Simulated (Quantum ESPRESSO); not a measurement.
# LaBi (Fm-3m) in Quantum ESPRESSO: further runs

Runs on LaBi. Level: PBE+D3(BJ). Tasks: single point, equation of state.

Everything below comes from runs of Quantum ESPRESSO 7.5. Logs are shortened: lines on timing, memory, paths and dates and some standing lists are left out, and cuts for length are marked.

**Experimental background.**

“Tuning the electronic and the crystalline structure of LaBi by pressure”, 2016, arxiv:1607.03560 reports, for a powder of LaBi: bulk modulus 52 ± 1 GPa.

The results are compared with them further down.

## 1. Starting point

The structure is cubic, space group Fm-3m (No. 225). Conventional cell: a = 6.565 Å, b = 6.565 Å, c = 6.565 Å, α = 90.00°, β = 90.00°, γ = 90.00°. Around Bi (site symmetry m-3m) lie 6 La at 3.28 Å. La (site symmetry m-3m) is surrounded by 6 Bi at 3.28 Å.

## 2. Single point, PBE+D3(BJ), 33.25 Å³/atom

The input, pw.in:

```
&CONTROL
  calculation = 'scf'
  prefix = 'pwscf'
  outdir = './tmp'
  pseudo_dir = './pseudo'
  tprnfor = .true.
  tstress = .true.
  disk_io = 'nowf'
/
&SYSTEM
  ibrav = 0
  nat = 2
  ntyp = 2
  ecutwfc = 110
  nbnd = 20
  occupations = 'smearing'
  smearing = 'fd'
  degauss = 0.00367493
  vdw_corr = 'grimme-d3'
  dftd3_version = 4
/
&ELECTRONS
  conv_thr = 4d-10
  electron_maxstep = 120
  mixing_beta = 0.5
/
ATOMIC_SPECIES
Bi   208.9804 Bi.upf
La   138.9055 La.upf
CELL_PARAMETERS angstrom
   0.0000000000    3.2154914019    3.2154914019
   3.2154914019    0.0000000000    3.2154914019
   3.2154914019    3.2154914019    0.0000000000
ATOMIC_POSITIONS crystal
Bi     0.5000000000    0.5000000000    0.5000000000
La     0.0000000000    0.0000000000    0.0000000000
K_POINTS automatic
7 7 7 0 0 0
```

Potentials or basis: PseudoDojo 0.4.1 SR PBE standard.

The run is started by

```
$ OMP_NUM_THREADS=1 pw.x -in pw.in > pw.out
```

pw.out:

```text
This program is part of the open-source Quantum ESPRESSO suite
     for quantum simulation of materials; please cite
[... 9 lines left out ...]
     --------------------
     sticks:   dense  smooth     PW     G-vecs:    dense   smooth      PW
     Sum        2233    2233    637                70049    70049   10417

     Using Slab Decomposition

     bravais-lattice index     =            0
     lattice parameter (alat)  =       8.5933  a.u.
     unit-cell volume          =     448.7130 (a.u.)^3
     number of atoms/cell      =            2
     number of atomic types    =            2
     number of electrons       =        26.00
     number of Kohn-Sham states=           20
     kinetic-energy cutoff     =     110.0000  Ry
     charge density cutoff     =     440.0000  Ry
     scf convergence threshold =      4.0E-10
     mixing beta               =       0.5000
     number of iterations used =            8  plain     mixing
     Exchange-correlation= PBE
                           (   1   4   3   4   0   0   0)

     celldm(1)=   8.593325  celldm(2)=   0.000000  celldm(3)=   0.000000
     celldm(4)=   0.000000  celldm(5)=   0.000000  celldm(6)=   0.000000

     crystal axes: (cart. coord. in units of alat)
               a(1) = (   0.000000   0.707107   0.707107 )
               a(2) = (   0.707107   0.000000   0.707107 )
               a(3) = (   0.707107   0.707107   0.000000 )

     reciprocal axes: (cart. coord. in units 2 pi/alat)
               b(1) = ( -0.707107  0.707107  0.707107 )
               b(2) = (  0.707107 -0.707107  0.707107 )
               b(3) = (  0.707107  0.707107 -0.707107 )

     PseudoPot. # 1 for Bi read from file:
     Bi.upf
     Pseudo is Norm-conserving + core correction, Zval = 15.0
     Generated using ONCVPSP code by D. R. Hamann
     Using radial grid of 1490 points,  6 beta functions with:
                l(1) =   0
                l(2) =   0
                l(3) =   1
                l(4) =   1
                l(5) =   2
                l(6) =   2

     PseudoPot. # 2 for La read from file:
     La.upf
     Pseudo is Norm-conserving + core correction, Zval = 11.0
     Generated using ONCVPSP code by D. R. Hamann
     Using radial grid of 1812 points,  8 beta functions with:
                l(1) =   0
                l(2) =   0
                l(3) =   1
                l(4) =   1
                l(5) =   2
                l(6) =   2
                l(7) =   3
                l(8) =   3

     atomic species   valence    mass     pseudopotential
     Bi               15.00   208.98040     Bi( 1.00)
     La               11.00   138.90550     La( 1.00)

     48 Sym. Ops., with inversion, found

   Cartesian axes

     site n.     atom                  positions (alat units)
         1        Bi     tau(   1) = (   0.7071068   0.7071068   0.7071068  )
         2        La     tau(   2) = (   0.0000000   0.0000000   0.0000000  )

     --------------------------------------------
     DFT-D3 Dispersion Correction (3-body terms):
     --------------------------------------------
       Reference C6 values for interpolation:

         atom   Coordination number   C6
         La         0.000          7981.23
         La         1.937          3700.00
         La         2.917          1532.04
         Bi         0.000          1235.06
         Bi         0.982          1188.09
         Bi         1.966          1132.10
         Bi         2.950          1067.76

       Values used:

         atom   Coordination number  R0_AB[au]  C6      C8
         Bi         6.438            3.890   1067.76 147315.96
         La         9.751            4.371   1532.04 401948.67

         Molecular C6 ( Ry / a.u.^6 ) =      5144.97

     number of k points=    20  Fermi-Dirac smearing, width (Ry)=  0.0037
                       cart. coord. in units 2pi/alat
        k(    1) = (   0.0000000   0.0000000   0.0000000), wk =   0.0058309
        k(    2) = (   0.1010153   0.1010153  -0.1010153), wk =   0.0466472
        k(    3) = (   0.2020305   0.2020305  -0.2020305), wk =   0.0466472
        k(    4) = (   0.3030458   0.3030458  -0.3030458), wk =   0.0466472
        k(    5) = (   0.2020305  -0.0000000   0.0000000), wk =   0.0349854
        k(    6) = (   0.3030458   0.1010153  -0.1010153), wk =   0.1399417
        k(    7) = (   0.4040610   0.2020305  -0.2020305), wk =   0.1399417
        k(    8) = (  -0.2020305  -0.4040610   0.4040610), wk =   0.1399417
        k(    9) = (  -0.1010153  -0.3030458   0.3030458), wk =   0.1399417
        k(   10) = (  -0.0000000  -0.2020305   0.2020305), wk =   0.0699708
        k(   11) = (   0.4040610  -0.0000000   0.0000000), wk =   0.0349854
        k(   12) = (   0.5050763   0.1010153  -0.1010153), wk =   0.1399417
        k(   13) = (  -0.1010153  -0.5050763   0.5050763), wk =   0.1399417
        k(   14) = (   0.0000000  -0.4040610   0.4040610), wk =   0.0699708
[... 119 lines left out ...]

          k = 0.2020 0.2020-0.2020 (  8756 PWs)   bands (ev):

   -21.2239 -10.5549 -10.5549 -10.4789 -10.4741 -10.4741  -5.1833  -4.8637
    -4.8637   1.3920   8.9077  10.0825  10.0825  12.7079  13.1494  13.1494
    13.5411  13.5411  13.5569  13.6469

          k = 0.3030 0.3030-0.3030 (  8736 PWs)   bands (ev):

   -21.2160 -10.5635 -10.5635 -10.4791 -10.4711 -10.4711  -5.3257  -4.8465
    -4.8465   1.8427   7.9608   9.5982   9.5982  13.0328  13.3425  13.3425
    13.5574  13.5574  13.6064  13.6513

          k = 0.2020-0.0000 0.0000 (  8749 PWs)   bands (ev):

   -21.2325 -10.5500 -10.5387 -10.4799 -10.4766 -10.4766  -4.9565  -4.9142
    -4.9142   0.9157   9.9288  11.1971  11.1971  12.0380  13.0632  13.0632
    13.4086  13.4089  13.4936  13.6875

          k = 0.3030 0.1010-0.1010 (  8759 PWs)   bands (ev):

   -21.2249 -10.5558 -10.5427 -10.4800 -10.4740 -10.4733  -5.1046  -4.9176
    -4.8909   1.2469   9.0654  10.3855  10.6452  12.1633  13.2223  13.2851
    13.4672  13.5187  13.5332  13.6779

          k = 0.4041 0.2020-0.2020 (  8731 PWs)   bands (ev):

   -21.2166 -10.5576 -10.5535 -10.4787 -10.4720 -10.4701  -5.2576  -4.8928
    -4.8866   1.6311   8.3942   9.7109   9.9840  12.6328  13.3212  13.3723
    13.5195  13.5326  13.5937  13.6505

          k =-0.2020-0.4041 0.4041 (  8747 PWs)   bands (ev):

   -21.2140 -10.5625 -10.5544 -10.4776 -10.4714 -10.4698  -5.3016  -4.9126
    -4.8584   1.7829   8.1266   9.6460   9.6577  13.0723  13.2895  13.3310
    13.5247  13.5501  13.6060  13.6354

          k =-0.1010-0.3030 0.3030 (  8734 PWs)   bands (ev):

   -21.2189 -10.5631 -10.5482 -10.4778 -10.4726 -10.4725  -5.2154  -4.9428
    -4.8403   1.5691   8.5062   9.7412  10.0602  12.9149  13.1202  13.3563
    13.4895  13.5602  13.5815  13.6332

          k =-0.0000-0.2020 0.2020 (  8769 PWs)   bands (ev):

   -21.2278 -10.5552 -10.5436 -10.4788 -10.4759 -10.4750  -5.0719  -4.9358
    -4.8522   1.1616   9.4382  10.2438  10.6628  12.7710  12.8012  13.2238
    13.4390  13.5064  13.5513  13.6464

          k = 0.4041-0.0000 0.0000 (  8740 PWs)   bands (ev):

   -21.2211 -10.5499 -10.5359 -10.4821 -10.4704 -10.4704  -5.0773  -4.9610
    -4.9610   1.2203   8.9664  10.9798  10.9798  11.3748  13.4008  13.4008
    13.4013  13.4569  13.5513  13.8413

          k = 0.5051 0.1010-0.1010 (  8729 PWs)   bands (ev):

   -21.2154 -10.5412 -10.5401 -10.4817 -10.4683 -10.4674  -5.1648  -4.9773
    -4.9617   1.3188   9.0500  10.2202  10.6407  11.8111  13.3954  13.4090
    13.4725  13.4799  13.5875  13.7319

          k =-0.1010-0.5051 0.5051 (  8737 PWs)   bands (ev):

   -21.2121 -10.5515 -10.5368 -10.4783 -10.4698 -10.4670  -5.1984  -5.0347
    -4.9192   1.4939   8.9324   9.7371  10.0927  12.5137  13.3414  13.3497
    13.4829  13.5153  13.6013  13.6505

          k = 0.0000-0.4041 0.4041 (  8740 PWs)   bands (ev):

   -21.2137 -10.5616 -10.5401 -10.4741 -10.4739 -10.4695  -5.1929  -5.0491
    -4.8651   1.6188   8.5169   9.7486   9.8655  13.1800  13.2172  13.2333
    13.4563  13.5460  13.5970  13.6222

          k = 0.6061-0.0000 0.0000 (  8764 PWs)   bands (ev):

   -21.2133 -10.5337 -10.5262 -10.4839 -10.4648 -10.4648  -5.1647  -5.0013
    -5.0013   1.1320   9.5293  10.9882  11.0540  11.0540  13.4006  13.4340
    13.4759  13.4759  13.5962  14.0129

          k =-0.0000-0.6061 0.6061 (  8756 PWs)   bands (ev):

   -21.2118 -10.5388 -10.5240 -10.4824 -10.4655 -10.4646  -5.1596  -5.0484
    -4.9826   1.2065   9.7226  10.0905  10.7265  11.7027  13.3853  13.4138
    13.4789  13.4923  13.6009  13.7619

          k = 0.4041 0.2020 0.0000 (  8732 PWs)   bands (ev):

   -21.2184 -10.5563 -10.5417 -10.4795 -10.4715 -10.4705  -5.1594  -4.9873
    -4.8828   1.4330   8.7497  10.0525  10.2682  12.4097  13.3367  13.3741
    13.4360  13.5304  13.5759  13.6607

          k =-0.2020-0.4041 0.6061 (  8740 PWs)   bands (ev):

   -21.2132 -10.5570 -10.5405 -10.4769 -10.4723 -10.4676  -5.2187  -5.0001
    -4.9015   1.5769   8.6473   9.7532   9.9298  12.8348  13.2370  13.3844
    13.4719  13.5415  13.5993  13.6292

          k =-0.1010-0.5051 0.7071 (  8731 PWs)   bands (ev):

   -21.2122 -10.5454 -10.5280 -10.4806 -10.4686 -10.4648  -5.1559  -5.0313
    -4.9840   1.3207   9.4085  10.0874  10.1513  12.2537  13.3300  13.4316
    13.4594  13.5091  13.5987  13.6851

          k =-0.0000-0.4041 0.6061 (  8733 PWs)   bands (ev):

   -21.2112 -10.5528 -10.5277 -10.4766 -10.4726 -10.4649  -5.1173  -5.1012
    -4.9626   1.4391   9.2185   9.7781   9.9715  12.7880  13.1599  13.4253
    13.4582  13.5292  13.6008  13.6279

     the Fermi energy is    11.2497 ev

!    total energy              =    -234.52796258 Ry
     estimated scf accuracy    <          2.8E-11 Ry
     smearing contrib. (-TS)   =      -0.00022405 Ry
     internal energy E=F+TS    =    -234.52773854 Ry

     The total energy is F=E-TS. E is the sum of the following terms:
     one-electron contribution =     -57.37244157 Ry
     hartree contribution      =      43.24603274 Ry
     xc contribution           =     -60.21079711 Ry
     ewald contribution        =    -160.12562836 Ry
     DFT-D3 Dispersion         =      -0.06490424 Ry

     convergence has been achieved in   9 iterations

     Forces acting on atoms (cartesian axes, Ry/au):

     atom    1 type  1   force =    -0.00000000   -0.00000000    0.00000000
     atom    2 type  2   force =     0.00000000    0.00000000   -0.00000000

     Total force =     0.000000     Total SCF correction =     0.000000

     Computing stress (Cartesian axis) and pressure

          total   stress  (Ry/bohr**3)                   (kbar)     P=       41.72
   0.00028362  -0.00000000  -0.00000000           41.72       -0.00       -0.00
  -0.00000000   0.00028362  -0.00000000           -0.00       41.72       -0.00
  -0.00000000  -0.00000000   0.00028362           -0.00       -0.00       41.72

=------------------------------------------------------------------------------=
   JOB DONE.
=------------------------------------------------------------------------------=
```

It took 81 s on 1 thread of Intel Xeon Platinum 8259CL at 2.50GHz (Skylake/Cascade Lake), shared host; peak memory 0.21 GiB.

What came out:

```yaml
Free_energy: -3190.9155 eV
Pressure: 4.2 GPa
Band_gap_on_the_k_mesh: none (metal or under the smearing width)
```

Caveat: spin-orbit coupling is left out, which moves the levels of the heavy elements; pairwise dispersion overbinds metals, which lowers pressure and volume.

## 3. Single point, PBE+D3(BJ), 33.95 Å³/atom

Edit pw.in of step 2 so:

```diff
@@ -30,5 +30,5 @@
 CELL_PARAMETERS angstrom
-   0.0000000000    3.2154914019    3.2154914019
-   3.2154914019    0.0000000000    3.2154914019
-   3.2154914019    3.2154914019    0.0000000000
+   0.0000000000    3.2381364536    3.2381364536
+   3.2381364536    0.0000000000    3.2381364536
+   3.2381364536    3.2381364536    0.0000000000
 ATOMIC_POSITIONS crystal
```

Potentials or basis: PseudoDojo 0.4.1 SR PBE standard.

The run is started by

```
$ OMP_NUM_THREADS=1 pw.x -in pw.in > pw.out
```

It took 82 s on 1 thread of Intel Xeon Platinum 8259CL at 2.50GHz (Skylake/Cascade Lake), shared host; peak memory 0.21 GiB.

The run converged. Its results:

- Free energy: -3190.9461 eV
- Pressure: 2.8 GPa
- Band gap on the k mesh: none (metal or under the smearing width)

Caveat: spin-orbit coupling is left out, which moves the levels of the heavy elements; pairwise dispersion overbinds metals, which lowers pressure and volume.

## 4. Single point, PBE+D3(BJ), 34.66 Å³/atom

Edit pw.in of step 3 so:

```diff
@@ -30,5 +30,5 @@
 CELL_PARAMETERS angstrom
-   0.0000000000    3.2381364536    3.2381364536
-   3.2381364536    0.0000000000    3.2381364536
-   3.2381364536    3.2381364536    0.0000000000
+   0.0000000000    3.2604691349    3.2604691349
+   3.2604691349    0.0000000000    3.2604691349
+   3.2604691349    3.2604691349    0.0000000000
 ATOMIC_POSITIONS crystal
```

The run is started by

```
$ OMP_NUM_THREADS=1 pw.x -in pw.in > pw.out
```

It took 83 s on 1 thread of Intel Xeon Platinum 8259CL at 2.50GHz (Skylake/Cascade Lake), shared host; peak memory 0.21 GiB.

Results (log left out):

* Free energy: -3190.9650 eV
* Pressure: 1.5 GPa
* Band gap on the k mesh: none (metal or under the smearing width)

Caveat: spin-orbit coupling is left out, which moves the levels of the heavy elements; pairwise dispersion overbinds metals, which lowers pressure and volume.

## 5. Single point, PBE+D3(BJ), 35.37 Å³/atom

Edit pw.in of step 4 so:

```diff
@@ -30,5 +30,5 @@
 CELL_PARAMETERS angstrom
-   0.0000000000    3.2604691349    3.2604691349
-   3.2604691349    0.0000000000    3.2604691349
-   3.2604691349    3.2604691349    0.0000000000
+   0.0000000000    3.2825000000    3.2825000000
+   3.2825000000    0.0000000000    3.2825000000
+   3.2825000000    3.2825000000    0.0000000000
 ATOMIC_POSITIONS crystal
```

The run is started by

```
$ OMP_NUM_THREADS=1 pw.x -in pw.in > pw.out
```

Run time: 80 s. Hardware: 1 thread of Intel Xeon Platinum 8259CL at 2.50GHz (Skylake/Cascade Lake), shared host; peak memory 0.22 GiB.

The run converged. Its results:

```yaml
Free_energy: -3190.9735 eV
Pressure: 0.4 GPa
Band_gap_on_the_k_mesh: none (metal or under the smearing width)
```

Caveat: spin-orbit coupling is left out, which moves the levels of the heavy elements; pairwise dispersion overbinds metals, which lowers pressure and volume.

## 6. Single point, PBE+D3(BJ), 36.08 Å³/atom

Edit pw.in of step 5 so:

```diff
@@ -30,5 +30,5 @@
 CELL_PARAMETERS angstrom
-   0.0000000000    3.2825000000    3.2825000000
-   3.2825000000    0.0000000000    3.2825000000
-   3.2825000000    3.2825000000    0.0000000000
+   0.0000000000    3.3042390441    3.3042390441
+   3.3042390441    0.0000000000    3.3042390441
+   3.3042390441    3.3042390441    0.0000000000
 ATOMIC_POSITIONS crystal
```

Potentials or basis: PseudoDojo 0.4.1 SR PBE standard.

The run is started by

```
$ OMP_NUM_THREADS=1 pw.x -in pw.in > pw.out
```

It took 80 s on 1 thread of Intel Xeon Platinum 8259CL at 2.50GHz (Skylake/Cascade Lake), shared host; peak memory 0.21 GiB.

It converged, with:

```
Free energy            : -3190.9724 eV
Pressure               : -0.6 GPa
Band gap on the k mesh : none (metal or under the smearing width)
```

Caveat: spin-orbit coupling is left out, which moves the levels of the heavy elements; pairwise dispersion overbinds metals, which lowers pressure and volume.

## 7. Single point, PBE+D3(BJ), 36.78 Å³/atom

Edit pw.in of step 6 so:

```diff
@@ -30,5 +30,5 @@
 CELL_PARAMETERS angstrom
-   0.0000000000    3.3042390441    3.3042390441
-   3.3042390441    0.0000000000    3.3042390441
-   3.3042390441    3.3042390441    0.0000000000
+   0.0000000000    3.3256957430    3.3256957430
+   3.3256957430    0.0000000000    3.3256957430
+   3.3256957430    3.3256957430    0.0000000000
 ATOMIC_POSITIONS crystal
```

The run is started by

```
$ OMP_NUM_THREADS=1 pw.x -in pw.in > pw.out
```

Run time: 78 s. Hardware: 1 thread of Intel Xeon Platinum 8259CL at 2.50GHz (Skylake/Cascade Lake), shared host; peak memory 0.22 GiB.

Results (log left out):

```
Free energy            : -3190.9628 eV
Pressure               : -1.5 GPa
Band gap on the k mesh : none (metal or under the smearing width)
```

Caveat: spin-orbit coupling is left out, which moves the levels of the heavy elements; pairwise dispersion overbinds metals, which lowers pressure and volume.

## 8. Single point, PBE+D3(BJ), 37.49 Å³/atom

Edit pw.in of step 7 so:

```diff
@@ -30,5 +30,5 @@
 CELL_PARAMETERS angstrom
-   0.0000000000    3.3256957430    3.3256957430
-   3.3256957430    0.0000000000    3.3256957430
-   3.3256957430    3.3256957430    0.0000000000
+   0.0000000000    3.3468790896    3.3468790896
+   3.3468790896    0.0000000000    3.3468790896
+   3.3468790896    3.3468790896    0.0000000000
 ATOMIC_POSITIONS crystal
```

The run is started by

```
$ OMP_NUM_THREADS=1 pw.x -in pw.in > pw.out
```

It took 83 s on 1 thread of Intel Xeon Platinum 8259CL at 2.50GHz (Skylake/Cascade Lake), shared host; peak memory 0.22 GiB.

The run converged. Its results:

| Item | Value |
| --- | --- |
| Free energy | -3190.9455 eV |
| Pressure | -2.4 GPa |
| Band gap on the k mesh | none (metal or under the smearing width) |

Caveat: spin-orbit coupling is left out, which moves the levels of the heavy elements; pairwise dispersion overbinds metals, which lowers pressure and volume.

## 9. Equation of state, PBE+D3(BJ)

Potentials or basis: PseudoDojo 0.4.1 SR PBE standard.

This step only gathers the single runs of the series.

Results:

```
Equilibrium volume                      : 35.64 Å³/atom
Bulk modulus                            : 52 GPa
Pressure derivative of the bulk modulus : 4.3
```

Energy against volume, from the lowest point:
```tsv
volume (Å³/atom)	energy (meV/atom)
33.246	28.98
33.954	13.67
34.661	4.22
35.368	0.00
36.076	0.55
36.783	5.33
37.490	13.97
```

Caveat: spin-orbit coupling is left out, which moves the levels of the heavy elements.

## 10. Comparison with measurements

Step 9. Against the measured bulk modulus of LaBi, 52 GPa (powder; “Tuning the electronic and the crystalline structure of LaBi by pressure”, 2016, arxiv:1607.03560), the calculated 52 GPa is off by -0.3 %. The fit is for a static lattice scaled at fixed shape and fixed fractional positions.
